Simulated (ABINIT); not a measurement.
# LaSb (Fm-3m) in ABINIT: a series of runs

One crystal, LaSb, is run at these levels: LDA, PBEsol; tasks: single point.

Program: ABINIT 10.8.3 (patched build). These are calculated values, not measurements. Logs are shortened: lines on timing, memory, paths and dates and some standing lists are left out, and cuts for length are marked. The log counts tension as positive stress, the text compression.

## (1) Starting point

It takes space group Fm-3m (No. 225, cubic). Conventional cell: a = 6.490 Å, b = 6.490 Å, c = 6.490 Å, α = 90.00°, β = 90.00°, γ = 90.00°. Around La (site symmetry m-3m) lie 6 Sb at 3.25 Å. Around Sb (site symmetry m-3m) lie 6 La at 3.25 Å.

## (2) Single point, LDA

run.abi reads:

```
# Pseudopotentials
pp_dirpath "./"
pseudos "La_sc.hgh, Sb.hgh"

# Structure
acell 4.5891230099 4.5891230099 4.5891230099 Angstrom
rprim
     0.0000000000     0.7071067812     0.7071067812
     0.7071067812     0.0000000000     0.7071067812
     0.7071067812     0.7071067812     0.0000000000
ntypat 2
znucl 57 51
natom 2
typat 1 2
xcart
     0.0000000000     0.0000000000     0.0000000000
     3.2450000000     3.2450000000     3.2450000000 Angstrom

# Plane-wave basis
ecut 843.552974 eV

# k points
kptopt 1
ngkpt 5 5 5
nshiftk 1
shiftk 0.0 0.0 0.0

# Exchange and correlation
ixc 7

# Bands and occupations
nband 15
occopt 3
tsmear 0.05 eV

# SCF cycle
nstep 100
tolvrs 1.0e-10

# Output
iomode 3
prtwf 0
prteig 0
prtebands 0
prtden 1
prtvha 1
prtvclmb 1
prtpot 1
prtelf 1
```

Potentials or basis: HGH LDA semicore.

On the command line:

```bash
abinit run.abi > log 2>&1
```

run.abo:

```text
.Version 10.8.3 of ABINIT
 Symmetries : space group Fm -3 m (#225); Bravais cF (face-center cubic)
================================================================================
 Values of the parameters that define the memory need of the present run
     intxc =       0    ionmov =       0      iscf =       7    lmnmax =       7
     lnmax =       7     mgfft =      45  mpssoang =       4    mqgrid =    3001
     natom =       2  nloc_mem =       1    nspden =       1   nspinor =       1
    nsppol =       1      nsym =      48    n1xccc =       0    ntypat =       2
    occopt =       3   xclevel =       1
       mpw =        3820          nfft =       91125          nkpt =          10
================================================================================
================================================================================

--------------------------------------------------------------------------------
------------- Echo of variables that govern the present computation ------------
--------------------------------------------------------------------------------
 -outvars: echo values of preprocessed input variables --------
            acell      8.6721856468E+00  8.6721856468E+00  8.6721856468E+00 Bohr
              amu      1.38905500E+02  1.21753000E+02
             ecut      3.10000000E+01 Hartree
              ixc           7
         kptrlatt        5    0    0      0    5    0      0    0    5
          kptrlen      4.33609282E+01
            natom           2
            nband          15
            ngfft          45      45      45
             nkpt          10
            nstep         100
             nsym          48
           ntypat           2
           occopt           3
        prtebands           0
           prteig           0
           prtelf           1
           prtpot           1
         prtvclmb           1
           prtvha           1
            prtwf           0
            rprim      0.0000000000E+00  7.0710678120E-01  7.0710678120E-01
                       7.0710678120E-01  0.0000000000E+00  7.0710678120E-01
                       7.0710678120E-01  7.0710678120E-01  0.0000000000E+00
          spgroup         225
           tolvrs      1.00000000E-10
           tsmear      1.83746611E-03 Hartree
            typat      1  2
           xangst      0.0000000000E+00  0.0000000000E+00  0.0000000000E+00
                       3.2450000001E+00  3.2450000001E+00  3.2450000001E+00
            xcart      0.0000000000E+00  0.0000000000E+00  0.0000000000E+00
                       6.1321612787E+00  6.1321612787E+00  6.1321612787E+00
             xred      0.0000000000E+00  0.0000000000E+00  0.0000000000E+00
                       5.0000000000E-01  5.0000000000E-01  5.0000000000E-01
            znucl       57.00000   51.00000

================================================================================

[... 121 lines left out ...]

 Integrated electronic density in atomic spheres:
 ------------------------------------------------
 Atom  Sphere_radius  Integrated_density
    1        2.00000          5.99355121
    2        2.00000          1.58804676
================================================================================

 ----iterations are completed or convergence reached----

 Mean square residual over all n,k,spin=   14.679E-07; max=  17.380E-05
 reduced coordinates (array xred) for    2 atoms
       0.000000000000      0.000000000000      0.000000000000
       0.500000000000      0.500000000000      0.500000000000
 rms dE/dt=  0.0000E+00; max dE/dt=  0.0000E+00; dE/dt below (all hartree)
    1       0.000000000000      0.000000000000      0.000000000000
    2       0.000000000000      0.000000000000      0.000000000000

 cartesian coordinates (angstrom) at end:
    1      0.00000000000000     0.00000000000000     0.00000000000000
    2      3.24500000006124     3.24500000006124     3.24500000006124

 cartesian forces (hartree/bohr) at end:
    1     -0.00000000000000    -0.00000000000000    -0.00000000000000
    2     -0.00000000000000    -0.00000000000000    -0.00000000000000
 frms,max,avg= 0.0000000E+00 0.0000000E+00   0.000E+00  0.000E+00  0.000E+00 h/b

 cartesian forces (eV/Angstrom) at end:
    1     -0.00000000000000    -0.00000000000000    -0.00000000000000
    2     -0.00000000000000    -0.00000000000000    -0.00000000000000
 frms,max,avg= 0.0000000E+00 0.0000000E+00   0.000E+00  0.000E+00  0.000E+00 e/A
 length scales=  8.672185646813  8.672185646813  8.672185646813 bohr
              =  4.589123009900  4.589123009900  4.589123009900 angstroms
 Fermi (or HOMO) energy (hartree) =   0.10076   Average Vxc (hartree)=  -0.33591
 Eigenvalues (hartree) for nkpt=  10  k points:
 kpt#   1, nband= 15, wtk=  0.00800, kpt=  0.0000  0.0000  0.0000 (reduced coord)
  -1.12931   -0.50244   -0.50244   -0.50244   -0.22965    0.12566    0.12566    0.12566
   0.14477    0.14477    0.14477    0.17076    0.17076    0.23804    0.31840
      occupation numbers for kpt#   1
   2.00000    2.00000    2.00000    2.00000    2.00000    0.00000    0.00000    0.00000
   0.00000    0.00000    0.00000    0.00000    0.00000    0.00000    0.00000
 prteigrs : prtvol=0 or 1, do not print more k-points.

--- !EnergyTerms
iteration_state     : {dtset: 1, }
comment             : Components of total free energy in Hartree
kinetic             :  1.01064002265497E+01
hartree             :  4.72618148125164E+00
xc                  : -5.71667345615264E+00
Ewald energy        : -3.21770923938784E+01
psp_core            :  3.11103954187395E+00
local_psp           : -1.74269800353789E+01
non_local_psp       : -7.48000365690460E-02
internal            : -3.74519246723037E+01
'-kT*entropy'       : -2.69517710224697E-04
total_energy        : -3.74521941900140E+01
total_energy_eV     : -1.01912612186396E+03
band_energy         : -5.41222325843011E+00
...

 Cartesian components of stress tensor (hartree/bohr^3)
  sigma(1 1)=  8.19872134E-05  sigma(3 2)=  0.00000000E+00
  sigma(2 2)=  8.19872134E-05  sigma(3 1)=  0.00000000E+00
  sigma(3 3)=  8.19872134E-05  sigma(2 1)=  0.00000000E+00

-Cartesian components of stress tensor (GPa)         [Pressure= -2.4121E+00 GPa]
- sigma(1 1)=  2.41214710E+00  sigma(3 2)=  0.00000000E+00
- sigma(2 2)=  2.41214710E+00  sigma(3 1)=  0.00000000E+00
- sigma(3 3)=  2.41214710E+00  sigma(2 1)=  0.00000000E+00

== END DATASET(S) ==============================================================
================================================================================

 -outvars: echo values of variables after computation  --------
            acell      8.6721856468E+00  8.6721856468E+00  8.6721856468E+00 Bohr
           etotal     -3.7452194190E+01
            fcart     -0.0000000000E+00 -0.0000000000E+00 -0.0000000000E+00
                      -0.0000000000E+00 -0.0000000000E+00 -0.0000000000E+00
            rprim      0.0000000000E+00  7.0710678120E-01  7.0710678120E-01
                       7.0710678120E-01  0.0000000000E+00  7.0710678120E-01
                       7.0710678120E-01  7.0710678120E-01  0.0000000000E+00
           strten      8.1987213378E-05  8.1987213378E-05  8.1987213378E-05
                       0.0000000000E+00  0.0000000000E+00  0.0000000000E+00
           xangst      0.0000000000E+00  0.0000000000E+00  0.0000000000E+00
                       3.2450000001E+00  3.2450000001E+00  3.2450000001E+00
             xred      0.0000000000E+00  0.0000000000E+00  0.0000000000E+00
                       5.0000000000E-01  5.0000000000E-01  5.0000000000E-01
 Calculation completed.
```

Wall time 28 s (1 thread of Arm Neoverse V1, shared host); peak memory 0.07 GiB.

Results:

* Free energy: -1019.1261 eV
* Pressure: -2.4 GPa
* Band gap on the k mesh: none (metal or under the smearing width)
* Valence electrons inside the program's atomic spheres: La 5.99; Sb 1.59

Levels at points of the mesh, in eV from the Fermi level:
```tsv
k point	band 6	band 7	band 8	band 9	band 10	band 11
(0.00, 0.00, 0.00)	0.68	0.68	0.68	1.20	1.20	1.20
```

Caveat: HGH potentials are hard and often keep d shells in the core, so these values are rough. The run has no spin-orbit coupling, so splittings on La, Sb are missing.

## (3) Single point, PBEsol

run.abi reads:

```
# Pseudopotentials
pp_dirpath "./"
pseudos "La.upf, Sb.upf"

# Structure
acell 3*1.0 Angstrom
rprim
     0.0000000000     3.2450000000     3.2450000000
     3.2450000000     0.0000000000     3.2450000000
     3.2450000000     3.2450000000     0.0000000000
ntypat 2
znucl 57 51
natom 2
typat 1 2
xcart
     0.0000000000     0.0000000000     0.0000000000
     6.1321612744     6.1321612744     6.1321612744

# Plane-wave basis
ecut 50.0

# k points
kptopt 1
ngkpt 5 5 5
nshiftk 1
shiftk 0.0 0.0 0.0

# Exchange and correlation
ixc -116133

# Bands and occupations
nband 20
occopt 3
tsmear 0.05 eV

# SCF cycle
nstep 100
tolvrs 1.0e-10

# Output
iomode 3
prtwf 0
prtden 0
prteig 0
prtebands 0
enunit 1
```

Potentials or basis: PseudoDojo NC SR PBEsol v0.4.1 standard.

On the command line:

```bash
abinit run.abi > log 2>&1
```

run.abo:

```text
.Version 10.8.3 of ABINIT
 Symmetries : space group Fm -3 m (#225); Bravais cF (face-center cubic)
================================================================================
 Values of the parameters that define the memory need of the present run
     intxc =       0    ionmov =       0      iscf =       7    lmnmax =       8
     lnmax =       8     mgfft =      60  mpssoang =       4    mqgrid =    3001
     natom =       2  nloc_mem =       1    nspden =       1   nspinor =       1
    nsppol =       1      nsym =      48    n1xccc =    2501    ntypat =       2
    occopt =       3   xclevel =       2
       mpw =        7813          nfft =      216000          nkpt =          10
================================================================================
================================================================================

--------------------------------------------------------------------------------
------------- Echo of variables that govern the present computation ------------
--------------------------------------------------------------------------------
 -outvars: echo values of preprocessed input variables --------
            acell      1.8897261259E+00  1.8897261259E+00  1.8897261259E+00 Bohr
              amu      1.38905500E+02  1.21753000E+02
             ecut      5.00000000E+01 Hartree
           enunit           1
              ixc     -116133
         kptrlatt        5    0    0      0    5    0      0    0    5
          kptrlen      4.33609282E+01
            natom           2
            nband          20
            ngfft          60      60      60
[... 192 lines left out ...]
kinetic             :  6.15784005006963E+01
hartree             :  2.81810325382332E+01
xc                  : -3.08515693862933E+01
Ewald energy        : -7.93347582215169E+01
psp_core            :  3.12564333722365E+00
local_psp           : -9.33387254642995E+01
non_local_psp       : -1.53471421453134E+01
internal            : -1.25987118841270E+02
'-kT*entropy'       : -2.52344752119558E-04
total_energy        : -1.25987371186022E+02
total_energy_eV     : -3.42829101945862E+03
band_energy         : -1.08128199537270E+01
...

 Cartesian components of stress tensor (hartree/bohr^3)
  sigma(1 1)=  3.26663882E-05  sigma(3 2)=  0.00000000E+00
  sigma(2 2)=  3.26663882E-05  sigma(3 1)=  0.00000000E+00
  sigma(3 3)=  3.26663882E-05  sigma(2 1)=  0.00000000E+00

-Cartesian components of stress tensor (GPa)         [Pressure= -9.6108E-01 GPa]
- sigma(1 1)=  9.61078323E-01  sigma(3 2)=  0.00000000E+00
- sigma(2 2)=  9.61078323E-01  sigma(3 1)=  0.00000000E+00
- sigma(3 3)=  9.61078323E-01  sigma(2 1)=  0.00000000E+00

== END DATASET(S) ==============================================================
================================================================================

 -outvars: echo values of variables after computation  --------
            acell      1.8897261259E+00  1.8897261259E+00  1.8897261259E+00 Bohr
           etotal     -1.2598737119E+02
            fcart     -0.0000000000E+00 -0.0000000000E+00 -0.0000000000E+00
                      -0.0000000000E+00 -0.0000000000E+00 -0.0000000000E+00
            rprim      0.0000000000E+00  3.2450000000E+00  3.2450000000E+00
                       3.2450000000E+00  0.0000000000E+00  3.2450000000E+00
                       3.2450000000E+00  3.2450000000E+00  0.0000000000E+00
           strten      3.2666388235E-05  3.2666388235E-05  3.2666388235E-05
                       0.0000000000E+00  0.0000000000E+00  0.0000000000E+00
           xangst      0.0000000000E+00  0.0000000000E+00  0.0000000000E+00
                       3.2450000000E+00  3.2450000000E+00  3.2450000000E+00
             xred      0.0000000000E+00  0.0000000000E+00  0.0000000000E+00
                       5.0000000000E-01  5.0000000000E-01  5.0000000000E-01
 Calculation completed.
```

Run time: 2.7 min. Hardware: 1 thread of Intel Xeon 6975P-C (Granite Rapids), shared host; peak memory 0.14 GiB.

What came out:

```yaml
Free_energy: -3428.2910 eV
Pressure: -1.0 GPa
Band_gap_on_the_k_mesh: none (metal or under the smearing width)
Valence_electrons_inside_the_program's_atomic_spheres: La 6.04; Sb 11.26
```

Levels at points of the mesh, in eV from the Fermi level:
| k point | band 11 | band 12 | band 13 | band 14 | band 15 | band 16 |
| --- | --- | --- | --- | --- | --- | --- |
| (0.00, 0.00, 0.00) | 0.34 | 0.34 | 0.34 | 1.40 | 1.40 | 1.40 |

Spin-orbit coupling is left out, which matters for the levels of La, Sb.

## (4) Single point, LDA

run.abi reads:

```
# Pseudopotentials
pp_dirpath "./"
pseudos "La_sc.hgh, Sb.hgh"

# Structure
acell 4.5891230099 4.5891230099 4.5891230099 Angstrom
rprim
     0.0000000000     0.7071067812     0.7071067812
     0.7071067812     0.0000000000     0.7071067812
     0.7071067812     0.7071067812     0.0000000000
ntypat 2
znucl 57 51
natom 2
typat 1 2
xred
     0.0000000000     0.0000000000     0.0000000000
     0.5000000000     0.5000000000     0.5000000000

# Plane-wave basis
ecut 843.552974 eV

# k points
kptopt 1
ngkpt 5 5 5
nshiftk 1
shiftk 0.0 0.0 0.0

# Exchange and correlation
ixc 7

# Bands and occupations
nband 15
occopt 3
tsmear 0.05 eV

# SCF cycle
nstep 100
tolvrs 1.0e-10

# Output
iomode 3
prtwf 0
prteig 0
prtebands 0
prtden 1
prtvha 1
prtvclmb 1
prtpot 1
prtelf 1
```

Potentials or basis: HGH LDA semicore.

On the command line:

```bash
abinit run.abi > log 2>&1
```

run.abo:

```text
.Version 10.8.3 of ABINIT
 Symmetries : space group Fm -3 m (#225); Bravais cF (face-center cubic)
================================================================================
 Values of the parameters that define the memory need of the present run
     intxc =       0    ionmov =       0      iscf =       7    lmnmax =       7
     lnmax =       7     mgfft =      45  mpssoang =       4    mqgrid =    3001
     natom =       2  nloc_mem =       1    nspden =       1   nspinor =       1
    nsppol =       1      nsym =      48    n1xccc =       0    ntypat =       2
    occopt =       3   xclevel =       1
       mpw =        3820          nfft =       91125          nkpt =          10
================================================================================
================================================================================

--------------------------------------------------------------------------------
------------- Echo of variables that govern the present computation ------------
--------------------------------------------------------------------------------
 -outvars: echo values of preprocessed input variables --------
            acell      8.6721856468E+00  8.6721856468E+00  8.6721856468E+00 Bohr
              amu      1.38905500E+02  1.21753000E+02
             ecut      3.10000000E+01 Hartree
              ixc           7
         kptrlatt        5    0    0      0    5    0      0    0    5
          kptrlen      4.33609282E+01
            natom           2
            nband          15
            ngfft          45      45      45
             nkpt          10
[... 194 lines left out ...]
comment             : Components of total free energy in Hartree
kinetic             :  1.01064002264912E+01
hartree             :  4.72618148108571E+00
xc                  : -5.71667345614722E+00
Ewald energy        : -3.21770923938784E+01
psp_core            :  3.11103954187395E+00
local_psp           : -1.74269800351629E+01
non_local_psp       : -7.48000365664754E-02
internal            : -3.74519246723042E+01
'-kT*entropy'       : -2.69517710257908E-04
total_energy        : -3.74521941900145E+01
total_energy_eV     : -1.01912612186397E+03
band_energy         : -5.41222325836983E+00
...

 Cartesian components of stress tensor (hartree/bohr^3)
  sigma(1 1)=  8.19872135E-05  sigma(3 2)=  0.00000000E+00
  sigma(2 2)=  8.19872135E-05  sigma(3 1)=  0.00000000E+00
  sigma(3 3)=  8.19872135E-05  sigma(2 1)=  0.00000000E+00

-Cartesian components of stress tensor (GPa)         [Pressure= -2.4121E+00 GPa]
- sigma(1 1)=  2.41214710E+00  sigma(3 2)=  0.00000000E+00
- sigma(2 2)=  2.41214710E+00  sigma(3 1)=  0.00000000E+00
- sigma(3 3)=  2.41214710E+00  sigma(2 1)=  0.00000000E+00

== END DATASET(S) ==============================================================
================================================================================

 -outvars: echo values of variables after computation  --------
            acell      8.6721856468E+00  8.6721856468E+00  8.6721856468E+00 Bohr
           etotal     -3.7452194190E+01
            fcart     -0.0000000000E+00 -0.0000000000E+00 -0.0000000000E+00
                      -0.0000000000E+00 -0.0000000000E+00 -0.0000000000E+00
            rprim      0.0000000000E+00  7.0710678120E-01  7.0710678120E-01
                       7.0710678120E-01  0.0000000000E+00  7.0710678120E-01
                       7.0710678120E-01  7.0710678120E-01  0.0000000000E+00
           strten      8.1987213488E-05  8.1987213488E-05  8.1987213488E-05
                       0.0000000000E+00  0.0000000000E+00  0.0000000000E+00
           xangst      0.0000000000E+00  0.0000000000E+00  0.0000000000E+00
                       3.2450000001E+00  3.2450000001E+00  3.2450000001E+00
             xred      0.0000000000E+00  0.0000000000E+00  0.0000000000E+00
                       5.0000000000E-01  5.0000000000E-01  5.0000000000E-01
 Calculation completed.
```

It took 29 s on 1 thread of Arm Neoverse V1, shared host; peak memory 0.07 GiB.

What came out:

```yaml
Free_energy: -1019.1261 eV
Pressure: -2.4 GPa
Band_gap_on_the_k_mesh: none (metal or under the smearing width)
Valence_electrons_inside_the_program's_atomic_spheres: La 5.99; Sb 1.59
```

Caveat: HGH potentials are hard and often keep d shells in the core, so these values are rough.
